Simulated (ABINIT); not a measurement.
**MgS (Niningerite) in ABINIT: the effect of target pressure**

The system is MgS (Niningerite).

```
CELL_PARAMETERS angstrom
0.00000 2.60165 2.60165
2.60165 0.00000 2.60165
2.60165 2.60165 0.00000
ATOMIC_POSITIONS crystal
S 0.50000 0.50000 0.50000
Mg 0.00000 0.00000 0.00000
```

Alike in all runs:

| Quantity | Value |
| --- | --- |
| Program | ABINIT 10.8.3 (patched build) |
| Task | relaxation of cell and atoms |
| Functional | PBEsol |
| Potentials or basis | JTH PAW PBE v2.0 |
| Cutoff | 544 eV |
| k mesh | 9 × 9 × 9 |
| Occupations | fermi-dirac, width 0.05 eV |
| Spin | no spin polarisation |

Each run relaxes the cell or the atoms first.

```csv
target pressure,relaxed volume (Å³/atom),gap on the mesh (eV)
0 GPa,17.41,2.85
10 GPa,?,?
20 GPa,14.57,3.19
```

Q: What does the run with target pressure 10 GPa give?

A: Relaxed volume 15.70 Å³/atom; gap on the mesh 3.06 eV.

Caveats: the PAW data sets were made with another functional, which shifts forces and pressure a little; an odd mesh through Γ misses points on the zone boundary, where band edges often lie; the volume moved by over 15 % (some runs).

Cost: 3 timed runs behind this (PBEsol cell relaxation; inputs of 2 atoms) took 56 s to 1.8 min of wall time each, on one thread of Intel Xeon Platinum 8375C (Ice Lake). Launch command: `abinit run.abi > log 2>&1`. The hosts were shared, so the times are rough.
